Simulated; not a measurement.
H2SeO4: do the settings matter for the field gradients?

Cell: a Materials Project structure (computed, not necessarily an observed phase).

```
H Se O
1.0
     4.58833    0.00000    0.00000
     0.00000    8.15352    0.00000
     0.00000    0.00000    8.41039
H Se O
8 4 16
Cartesian
  0.8755 2.2385 2.4795
  3.1696 1.8382 5.9309
  3.7129 6.3153 1.7257
  1.4187 5.9150 6.6847
  3.3714 4.4252 4.1554
  1.0772 7.8050 4.2550
  1.2169 0.3485 0.0498
  3.5111 3.7283 8.3606
  0.8357 4.4062 3.1806
  1.4585 3.7473 7.3858
  3.7527 0.3294 1.0246
  3.1298 7.8241 5.2298
  3.8561 1.1473 5.6604
  0.7322 5.2240 6.9551
  3.0264 7.0062 1.4552
  4.4392 1.0431 2.3061
  0.1491 5.1199 1.8991
  2.4433 7.1104 6.5113
  2.5437 1.1392 0.3059
  2.1450 3.0337 6.1043
  2.0447 5.2160 3.8993
  4.3388 7.0143 4.5111
  2.6416 4.2382 0.1039
  0.2495 2.9376 8.1045
  4.2409 3.9154 4.3091
  1.9468 0.1614 4.1013
  0.3474 7.9921 8.3065
  1.5620 2.9295 2.7499
```

Sites (sets of like atoms) are named by element and the number of their first atom in this list.

Reference run. Method: Kohn–Sham DFT, PBE, plane waves and PAW, scalar-relativistic, 420 eV cutoff, Γ-centred 5×3×3 k-points, Fermi–Dirac smearing 0.02 eV.

**Question.** The input is changed as follows: `kpoints.mp_grid.grid`: [5, 3, 3] → [1, 1, 1]; `scf.max_iter`: not typed → 75. What happens to V_zz (10²¹ V/m²) and η?

**Answer.** 

```tsv
site	atom	V_zz reference	η reference	V_zz changed	η changed
H1	1	2.66	0.16	2.66	0.16
H5	5	2.41	0.16	2.45	0.14
Se	9	-7.83	0.62	6.95	0.82
O13	13	15.94	0.87	15.77	0.86
O16	16	18.24	0.14	18.36	0.18
O19	19	18.33	0.14	17.31	0.15
O23	23	15.93	0.82	-14.33	0.94
```

The largest change of V_zz along a kept axis is on O19, from 18.33 to 17.31. The whole tensor moves most on O23, by 2.90 along its most changed direction. In per cent, |V_zz| changes by 0 to +2 on H, -6 to +1 on O (all sites that start above 0.5, bar those whose gradient vanishes or changes sign or whose main axis turns by over 40°). On O23, Se the largest principal value lies along another axis in the second run, so the two V_zz can't be compared directly. At these positions the changed run has forces up to 0.9 eV/Å, so its atoms aren't at their own equilibrium. SCF iterations: 9 and 9. The changed input holds the Γ point alone as its k-mesh, so its numbers aren't properties of the crystal.

On the reference run: At this cell the principal stresses reach 5 GPa in size with PBE, which can matter for small gradients. The largest force is 0.5 eV/Å, so the atoms aren't at the calculated equilibrium and relaxing them would move these values.

Time and hardware: of two timed runs behind this (inputs of 28 atoms), the shorter took 5.9 s of wall time and the longer 61 s, on one thread of Intel Xeon Platinum 8488C (Sapphire Rapids). Launch command: `dft run input.yaml --threads 1 --pin off --max-ram 2560MiB --backend cpu --events-out ev --progress --plain --runs-dir out`. The hosts were shared, and the program was a development build.
